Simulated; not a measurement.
## TaSe2 under changes of volume

One of the cells (23.469 Å³/atom); the others are scaled copies at fixed shape and fractional positions:

```
Ta Se
1.0
     3.50985    0.00000    0.00000
    -1.75492    3.03962    0.00000
     0.00000    0.00000    6.59960
Ta Se
1 2
Direct
  0.00000 0.00000 0.00000
  0.33333 0.66667 0.24661
  0.66667 0.33333 0.75339
```

The cell is a database's computed one.

| Quantity | Value |
| --- | --- |
| Program | unnamed code |
| Functional | PBE |
| Dispersion | D4 |
| Potentials or basis | built-in PAW |
| Cutoff | 420 eV (not typed: the program's choice for these potentials) |
| k mesh | 9 × 9 × 4 |
| Occupations | fermi-dirac, width 0.05 eV |
| Spin | no spin polarisation |

| volume (Å³/atom) | energy over the lowest point (meV/atom) | pressure (GPa) | largest force (eV/Å) |
| --- | --- | --- | --- |
| 22.061 | ? | ? | ? |
| 22.531 | 6.67 | 3.5 | 0.946 |
| 23.000 | 0.07 | 1.1 | 0.616 |
| 23.469 | 0.00 | -1.0 | 0.311 |
| 23.939 | 5.82 | -2.9 | 0.028 |
| 24.408 | 16.95 | -4.6 | 0.235 |
| 24.878 | 32.84 | -6.2 | 0.479 |

Problem. What does the run at 22.061 Å³/atom give?

Solution. Energy over the lowest point 20.51 meV/atom; pressure 6.1 GPa; largest force 1.303 eV/Å.

Worked out: A Birch-Murnaghan fit of order 3 (a polynomial in V^(-2/3)) to the other rows has its minimum at 23.24 Å³/atom with B0 = V·E''(V) = 105 GPa and B' = 4.3 at fixed shape and positions, which overstates the stiffness. It gives 20.59 meV/atom at 22.061 Å³/atom, against the run's 20.51, and -dE/dV = 6.1 GPa, against 6.1.

Energies are extrapolated to zero smearing.

Caveats: forces of over 1 eV/Å show positions far from the minimum, so gaps and moduli don't describe the material at rest (some runs).

Timing: 7 timed runs behind this (PBE+D4 single point; inputs of 3 atoms) took 1.8 to 2.7 s of wall time each (median 2.1 s), on 2 threads of Arm Neoverse V2. Launch command: `dft run input.yaml --threads 2 --pin off --max-ram 5120MiB --backend cpu --events-out ev --progress --plain --runs-dir out`. The hosts were shared, and the program was a development build.
